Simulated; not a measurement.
## Vacancy hop by nudged elastic band: SrTl

Launch command:

```bash
dft run input.yaml --threads 4 --pin off --max-ram 8192MiB --backend cpu --events-out ev --progress --plain --runs-dir out
```

Input:

```yaml
crystal:
  lattice:
    - [8.063766, 0.0, 0.0]
    - [0.0, 8.063766, 0.0]
    - [0.0, 0.0, 8.063766]
  atoms:
    - { symbol: Sr, position: [-0.00127715, 0.00031329, -2.85e-06] }
    - { symbol: Tl, position: [0.2519323, 0.25245616, 0.25075576] }
    - { symbol: Sr, position: [-0.00160426, -0.00246936, 0.49960615] }
    - { symbol: Tl, position: [0.25251334, 0.24493156, 0.74791961] }
    - { symbol: Sr, position: [0.0027029, 0.50257484, 0.0017636] }
    - { symbol: Tl, position: [0.24846796, 0.74625033, 0.2484246] }
    - { symbol: Sr, position: [0.00638145, 0.50288479, 0.49654166] }
    - { symbol: Tl, position: [0.25261926, 0.74655185, 0.75113578] }
    - { symbol: Sr, position: [0.4997924, 0.00187356, 0.00041104] }
    - { symbol: Sr, position: [0.5012901, -0.00572263, 0.49707102] }
    - { symbol: Tl, position: [0.75355916, 0.24626851, 0.75269799] }
    - { symbol: Sr, position: [0.50139309, 0.49970251, 0.00572568] }
    - { symbol: Tl, position: [0.75423929, 0.75306758, 0.25240766] }
    - { symbol: Sr, position: [0.50008798, 0.50153255, 0.4960893] }
    - { symbol: Tl, position: [0.74921222, 0.74520148, 0.7496453] }
kpoints:
  mp_grid: { grid: [2, 2, 2] }
magnetization:
  spin_polarized: false
scf:
  occupations: { method: fermi_dirac, width: 0.05 }
hamiltonian:
  pseudopotentials: { kind: paw }
  xc: pbe
basis:
  ecutwfc: 420
neb:
  images: 3
  relax_end_points: true
  climbing: true
  f_tol: 0.1
  max_iterations: 40
  order_check: false
  final_atoms:
    - { symbol: Sr, position: [-0.00127715, 0.00031329, -2.85e-06] }
    - { symbol: Tl, position: [0.2519323, 0.25245616, 0.25075576] }
    - { symbol: Sr, position: [-0.00160426, -0.00246936, 0.49960615] }
    - { symbol: Tl, position: [0.25251334, 0.24493156, 0.74791961] }
    - { symbol: Sr, position: [0.0027029, 0.50257484, 0.0017636] }
    - { symbol: Tl, position: [0.24846796, 0.74625033, 0.2484246] }
    - { symbol: Sr, position: [0.00638145, 0.50288479, 0.49654166] }
    - { symbol: Tl, position: [0.25261926, 0.74655185, 0.75113578] }
    - { symbol: Sr, position: [0.4997924, 0.00187356, 0.00041104] }
    - { symbol: Sr, position: [0.5012901, -0.00572263, 0.49707102] }
    - { symbol: Tl, position: [0.74864739, 0.2495385, 1.25195213] }
    - { symbol: Sr, position: [0.50139309, 0.49970251, 0.00572568] }
    - { symbol: Tl, position: [0.75423929, 0.75306758, 0.25240766] }
    - { symbol: Sr, position: [0.50008798, 0.50153255, 0.4960893] }
    - { symbol: Tl, position: [0.74921222, 0.74520148, 0.7496453] }
```

Origin of the cell: a database entry, scaled a little.

The cell is 2×2×2 cells of SrTl with one Tl taken out; atom 11 (Tl) hops into the empty site, 4.03 Å away before the end points are relaxed. All atoms were shaken by about 0.02 Å first.

Output (shortened):

```
Warning: neb: disabling space-group detection — the band's intermediate images generally break the endpoint symmetry, so no spatial operation reduces the k-mesh or symmetrises the density, ex […]
Pseudopotentials: kind: paw
Pseudopotential: Sr, paw, valence charge 10, recommended cutoff 420 eV (normal), Sr.paw
Pseudopotential: Tl, paw, valence charge 13, recommended cutoff 420 eV (normal), Tl.paw
Functional definition: PBE
  exchange = pbe_x(kappa = kappa, mu = beta*pi^2/3)
  correlation = pbe_c(beta = beta)
parallel-image band execution: 2 concurrent image workers
NEB image 0
Crystal: 15 atoms, lattice volume = 524.341 Å³
Basis set: ecut = 420 eV, 10251 PW (Γ), exchange–correlation on 108×108×108 points (8 copies of the dense FFT grid, shifted against one another)
Bands: 103, of which v1, the nominal top of the filled ones, is band 86 counted from 1 (85 counted from 0)
[… 6 lines left out …]
Initial density: superposition of atomic densities (neutral atoms: chi_scale 0, normalization atom), corrected by the library's trained network
Functional: x = pbe(κ = 0.804, μ = 0.219515), c = pbe(β = 0.066725)
SCF iter   1: F=—  HF=-108467.021750 eV  Δρ=2.91e-3  dr2=4.58e-1
SCF iter   2: F=—  HF=-108466.990191 eV  Δρ=1.17e-3  dr2=3.62e-2  defer=38
SCF iter   3: F=—  HF=-108466.988329 eV  Δρ=6.99e-4  dr2=8.74e-3  defer=39
[… 4 lines left out …]
SCF iter   8: F=—  HF=-108466.987567 eV  Δρ=6.38e-6  dr2=5.74e-7  defer=39
SCF iter   9: F=—  HF=-108466.987567 eV  Δρ=2.67e-6  dr2=2.05e-7
SCF iter  10: F=-108466.987567 eV  HF=-108466.987567 eV  Δρ=1.07e-6  dr2=3.15e-8
NEB iter   1: max|band force component| = 2.562e0 eV/Å  barrier→ = 3.2975 eV  barrier← = 3.3259 eV  Δτ_max = 0.2000 Å  (51 SCF iters)
NEB iter   2: max|band force component| = 8.435e-1 eV/Å  barrier→ = 2.0317 eV  barrier← = 2.0601 eV  Δτ_max = 0.1531 Å  (27 SCF iters)
NEB iter   3: max|band force component| = 5.219e-1 eV/Å  barrier→ = 1.6179 eV  barrier← = 1.6464 eV  Δτ_max = 0.1982 Å  (25 SCF iters)
NEB iter   4: max|band force component| = 2.969e-1 eV/Å  barrier→ = 1.4343 eV  barrier← = 1.4627 eV  CI = image 2  Δτ_max = 0.2000 Å  (26 SCF iters)
NEB iter   5: max|band force component| = 2.328e-1 eV/Å  barrier→ = 1.3924 eV  barrier← = 1.4209 eV  CI = image 2  Δτ_max = 0.0846 Å  (25 SCF iters)
NEB iter   6: max|band force component| = 7.592e-2 eV/Å  barrier→ = 1.3619 eV  barrier← = 1.3903 eV  CI = image 2  Δτ_max = 0.0506 Å  (22 SCF iters)
NEB iter   7: max|band force component| = 9.699e-2 eV/Å  barrier→ = 1.3512 eV  barrier← = 1.3797 eV  CI = image 2  Δτ_max = 0.0513 Å  (7 SCF iters)
NEB iter   8: max|band force component| = 1.738e-1 eV/Å  barrier→ = 1.3464 eV  barrier← = 1.3748 eV  CI = image 2  Δτ_max = 0.0956 Å  (7 SCF iters)
NEB iter   9: max|band force component| = 1.191e-1 eV/Å  barrier→ = 1.3434 eV  barrier← = 1.3718 eV  CI = image 2  Δτ_max = 0.1990 Å  (22 SCF iters)
NEB iter  10: max|band force component| = 2.373e-1 eV/Å  barrier→ = 1.3419 eV  barrier← = 1.3704 eV  CI = image 2  Δτ_max = 0.0778 Å  (24 SCF iters)
NEB iter  11: max|band force component| = 6.723e-2 eV/Å  barrier→ = 1.3405 eV  barrier← = 1.3689 eV  CI = image 2  Δτ_max = 0.0000 Å  (22 SCF iters)
--- NEB band (5 images, 11 band iterations, 258 SCF iterations, 150 more in tests of the images' electronic states and relaxations of end points) ---
  forward barrier  = 1.340473 eV
  backward barrier = 1.368924 eV
  lagrangian_above_aufbau_ev (what the smearing adds, to first order; not taken off the barriers): saddle image -0.071483 eV, end points -0.039133 and -0.038025 eV
  climbing image's point = of an order that was not read
  energies are F+E_penalty+E_count in eV, relative to image 0
  image     s (Å)  Δ vs image 0  max|band force component| (eV/Å)
      0    0.0000      0.000000                                 —
      1    1.4350      0.306575                          6.723e-2
  *   2    2.8702      1.340473                          2.009e-2
      3    4.1654      0.389371                          5.698e-2
      4    5.4607     -0.028451                                 —
```

The converged band:

| image | path over all atoms (Å) | ΔF (eV) | Tl x | y | z (Å) |
| --- | --- | --- | --- | --- | --- |
| 0 | 0.00 | 0.000 | 5.90 | 1.84 | 6.04 |
| 1 | 1.43 | 0.307 | 6.06 | 1.85 | 6.69 |
| 2 | 2.87 | 1.340 | 6.06 | 1.87 | 8.06 |
| 3 | 4.17 | 0.389 | 6.07 | 1.81 | 9.32 |
| 4 | 5.46 | -0.028 | 6.25 | 1.79 | 10.04 |

Relaxed start, forces in eV/Å:

```xyz
15
Lattice="8.064 0.000 0.000 0.000 8.064 0.000 0.000 0.000 8.064" Properties=species:S:1:pos:R:3:forces:R:3 pbc="T T T" image=0
Sr   -0.020   -0.002    0.036   -0.009   -0.002   -0.001
Tl    2.009    2.208    1.844    0.000    0.003   -0.016
Sr    0.055    0.043    4.029   -0.001   -0.007   -0.006
Tl    2.261    1.772    6.255    0.003   -0.005    0.002
Sr   -0.107    3.969   -0.122   -0.011   -0.007   -0.007
Tl    1.793    5.789    1.896   -0.007    0.004    0.014
Sr   -0.033    3.922    4.075   -0.001    0.001    0.003
Tl    2.248    6.275    6.178    0.001   -0.013    0.005
Sr    4.180   -0.012    0.230    0.007    0.004    0.002
Sr    3.994    0.083    3.853    0.001   -0.007    0.003
Tl    5.897    1.839    6.043    0.013    0.008    0.018
Sr    4.135    4.048    0.010    0.004   -0.003   -0.001
Tl    6.242    6.026    2.185    0.000    0.009   -0.016
Sr    4.014    4.017    4.012    0.001    0.007   -0.001
Tl    5.840    6.274    5.843   -0.002    0.008    0.001
```

Highest image (2), forces in eV/Å:

```xyz
15
Lattice="8.064 0.000 0.000 0.000 8.064 0.000 0.000 0.000 8.064" Properties=species:S:1:pos:R:3:forces:R:3 pbc="T T T" image=2
Sr    0.315   -0.195    0.005    0.001   -0.002    0.001
Tl    2.030    2.080    2.135    0.002    0.011   -0.004
Sr   -0.049    0.049    4.032   -0.004    0.002    0.000
Tl    2.023    2.093    5.926   -0.001    0.006    0.004
Sr    0.210    4.170    0.000   -0.002   -0.001    0.004
Tl    2.038    5.972    2.355   -0.004   -0.008    0.002
Sr   -0.121    4.003    4.017   -0.004    0.004    0.005
Tl    2.013    5.958    5.711    0.004   -0.004   -0.003
Sr    3.736   -0.197   -0.005    0.000    0.000    0.002
Sr    4.105    0.051    4.042    0.000    0.000   -0.006
Tl    6.056    1.868    8.062    0.001   -0.020   -0.005
Sr    3.841    4.170    0.001    0.003    0.001    0.002
Tl    6.048    6.119    1.824    0.005    0.004    0.001
Sr    4.171    4.006    4.036    0.006    0.003   -0.001
Tl    6.069    6.117    6.240   -0.006    0.004   -0.002
```

Relaxed end, forces in eV/Å:

```xyz
15
Lattice="8.064 0.000 0.000 0.000 8.064 0.000 0.000 0.000 8.064" Properties=species:S:1:pos:R:3:forces:R:3 pbc="T T T" image=4
Sr    0.075    0.073   -0.189    0.006    0.000    0.003
Tl    1.845    2.251    2.236   -0.001    0.006   -0.002
Sr    0.083   -0.041    4.086   -0.006    0.001    0.005
Tl    1.990    2.201    5.833    0.000   -0.003   -0.003
Sr   -0.116    3.902   -0.125   -0.002   -0.003   -0.002
Tl    1.812    5.830    1.806   -0.003   -0.004   -0.007
Sr   -0.179    4.093    4.112    0.003    0.003   -0.001
Tl    2.245    5.862    6.287   -0.002   -0.001    0.009
Sr    4.005    0.046    0.075    0.000    0.004   -0.007
Sr    4.102    0.055    4.094    0.004    0.006    0.004
Tl    6.246    1.795   10.045   -0.001   -0.002    0.001
Sr    4.120    3.838    0.065    0.000    0.003    0.006
Tl    6.301    6.261    1.838    0.003   -0.001   -0.002
Sr    4.095    4.101    3.994    0.005   -0.008    0.000
Tl    5.842    6.009    6.237   -0.005   -0.001   -0.002
```

Barrier of this path: 1.34 eV forwards, 1.37 eV backwards, after 11 band iterations.

Caveats: no moments, though an odd count or open d shells may carry them; no spin-orbit coupling, though heavy elements are present; the k mesh is coarse if the cell is a metal; a small cell with a neutral vacancy and no spin, whose shape can make like sites unlike; the cell is held at a rescaled volume, and strain moves barriers; the hop was drawn among near neighbours and need not be the easiest path; few images and a loose tolerance, and neither the top nor the ends were tested for their order; another atom moves far along the path.

Time: 380 s of wall time on 4 CPU thread(s) of a shared host, from the program's own first density.
